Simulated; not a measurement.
Crystal: TbP.

```
Tb P
1.0
     0.00000    2.84400    2.84400
     2.84400    0.00000    2.84400
     2.84400    2.84400    0.00000
Tb P
1 1
Direct
  0.00000 0.00000 0.00000
  0.50000 0.50000 0.50000
```

Alike in all runs: program unnamed; functional PBEsol; potentials or basis built-in PAW; cutoff 420 eV (not typed: the program's choice for these potentials); k mesh 8 × 8 × 8; occupations fermi-dirac, width 0.05 eV.

The same cell was started in several ways:

```csv
start,free energy over the lowest (meV/atom),net moment (μB),site or absolute moments (μB),gap
no spin polarisation,2793.4,-,-,none (metal or under the smearing width)
"collinear spin, ferromagnetic start of up to 7.5 μB",0.0,6.02,Tb +5.93; P +0.00,none (metal or under the smearing width)
"collinear spin, ferromagnetic start of up to 6 μB",0.0,6.02,Tb +5.93; P +0.00,none (metal or under the smearing width)
"collinear spin, random start of up to 5.71 μB",0.0,-6.02,Tb -5.93; P -0.00,none (metal or under the smearing width)
```

Allowing spin polarisation gains 2793 meV/atom. A still lower state may exist.

Caveats: without U or exact exchange the f levels are misplaced, which can close gaps and shift moments and volumes; the magnetic or orbital state may not be the lowest (some runs); spin-orbit coupling is left out, which moves the levels of the heavy elements (some runs).

Time and hardware: 4 timed runs behind this (PBEsol single point; inputs of 2 atoms) took 1.6 to 12 s of wall time each, on 2 threads of Arm Neoverse N1. Launch command: `dft run input.yaml --threads 2 --pin off --max-ram 5632MiB --backend cpu --events-out ev --progress --plain --runs-dir out`. The hosts were shared, so the times are rough. The program was a development build.
